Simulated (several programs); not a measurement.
## Many methods on one cell: MgAl2S4 (R-3m)

MgAl2S4 (R-3m) from a database structure, relaxed with r2SCAN+rVV10 in the unnamed code, was computed with several methods. It is trigonal, R-3m (No. 166); a = 3.685 Å, c = 36.638 Å in the conventional setting, 20.52 Å³ an atom. Mg has 6 S at 2.53 Å; Al has 4 S at 2.16–2.33 Å; S has 3 Al at 2.33 Å; S has 1 Al at 2.16 Å and 3 Mg at 2.53 Å. (Simulation; spin polarisation is off.)

```xyz
7
Lattice="1.8426 1.0638 12.2126 -1.8426 1.0638 12.2126 0.0000 -2.1276 12.2126" Properties=species:S:1:pos:R:3 pbc="T T T"
Mg    0.0000    0.0000    0.0000
Al    0.0000    0.0000    8.6787
Al    0.0000    0.0000   27.9591
S     0.0000    0.0000    4.4848
S     0.0000    0.0000   32.1530
S     0.0000    0.0000   10.8344
S     0.0000    0.0000   25.8034
```

Gaps and times are for a single point on this cell; volume and bulk modulus come from each method's own relaxation or energy curve at fixed shape, which is too stiff where a cell has free coordinates or axes. Times are rough, from shared hosts (Arm Neoverse N1; Arm Neoverse V1), and each method has its own mesh and cell size. A double dagger marks a value from a curve with shape and coordinates held. Gaps from k meshes are read at a limited set of points (mesh, symmetry points, PBE's band edges), so each method's own least gap may be somewhat smaller. Minimal bases can be far off for gaps. Times of the plane-wave rungs are withheld (a dash), since they come from other jobs, hosts and meshes; the meshes of hybrids and Hartree-Fock don't converge their gaps to the digits shown. Curves at held shape can't give the bulk modulus of a layered or molecular crystal, so none is listed. d marks a direct gap, i an indirect one (no mark: not told apart), a dash a value that wasn't computed or didn't pass its checks.

```tsv
method	kind	gap (eV)	own volume (Å³/atom)	bulk modulus (GPa)	atoms computed	processor time
PBE-D3(BJ)	semilocal	–	20.23	–	7	–
r2SCAN+rVV10	semilocal	–	20.52	–	7	–
light PBE (260 eV, its own mesh)	light plane-wave	2.06 i	21.18‡	–	7	3.9 s
PBE	semilocal	2.04 i	–	–	7	–
r2SCAN	semilocal	2.49 i	–	–	7	–
PBE0	hybrid	3.71 i	–	–	7	–
PBE/SZV (CP2K)	small basis	1.60 d	–	–	7	–
PBE/DZVP (CP2K)	small basis	1.99 i	–	–	7	–
HSE06	hybrid	2.99 i	–	–	7	–
```

Against HSE06 (2.99 eV) the nearest gap at the points sampled is that of r2SCAN (-0.50 eV) and the farthest that of PBE/SZV (CP2K) (-1.39 eV). HSE06 is only a yardstick of convenience, and nearness to it can be luck.

Runs without a result: GLLB-SC (GPAW) (single point).
